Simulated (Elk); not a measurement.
## PbSe: interstitial charge against volume per atom

All results are calculated (Elk 11.2.3 patched). All-electron APW+lo DFT of a crystal at fixed atoms; charges and moments inside the muffin-tin spheres and between them, moments signed along the start.

Cell of the first row (space group Fm-3m, No. 225):
```
cell vectors (Å)
   0.0000     2.9996     2.9996
   2.9996     0.0000     2.9996
   2.9996     2.9996     0.0000
atoms (fractions of the cell vectors)
Pb  0.00000  0.00000  0.00000
Se  0.50000  0.50000  0.50000
```

Settings of every row: method all-electron APW+lo; functional PBE; relativity scalar; k mesh 8x8x8; filling fermi-dirac; smearing width 0.0136 eV; radius times cutoff 8; density cutoff 16 1/bohr; wave l max 10; potential l max 7; inner l max 3; radial mesh scale 2; empty states per atom 8; radial step 4; loop limit 120; point nuclei yes; added local orbitals none.

Atom:
```
element  start moment (sign of the seed field)  sphere radius (Å)
     Pb                                      0             1.4817
     Se                                      0               1.27
```

Limits: no spin-orbit coupling on heavy atoms.

Limits of some rows: small gap, it may come from the mesh (row 1, 2, 3, 4, 5, 6, 7, 8).

```
row  volume per atom (Å³)  interstitial charge (electrons)
  1                 26.99                           3.2285
  2                27.277                                ?
  3                27.565                           3.2646
  4                28.139                           3.2986
  5                28.426                           3.3148
  6                28.713                           3.3305
  7                    29                           3.3457
  8                29.287                           3.3604
  9                29.862                           3.3885
 10                30.149                           3.4019
 11                30.436                           3.4149
```

Question: what interstitial charge should row 2 give?

Worked fit of interstitial charge. Take t = volume per atom − 29, in Å³. The shown rows have t = -2.01, -1.435, -0.861, -0.574, -0.287, 0, 0.287, 0.862, 1.149, 1.436. Least squares give interstitial charge = 3.34574 + 0.052319 × t − 0.002967 × t² electrons; a straight line predicts inner rows, each left out in turn, worse (root mean square 0.0028 against 0.0001 electrons). The rows lie off it by -0.0001, 0.0000, 0.0001, 0.0001, 0.0000, 0.0000, -0.0001, -0.0001, 0.0000, 0.0001. The withheld row has t = -1.723, so the fit gives 3.34574 + 0.052319 × (-1.723) − 0.002967 × (-1.723)² = 3.2468 electrons.

The calculation gave 3.2468 electrons. The fit meets it to the printed digit.

Time and hardware: 11 timed runs behind this (inputs of 2 atoms) took 32 to 48 s of wall time each (median 42 s), on one thread of Arm Neoverse N1 (where recorded). Launch command of the longest: `OMP_NUM_THREADS=1 elk`. Some hosts were shared with other jobs.
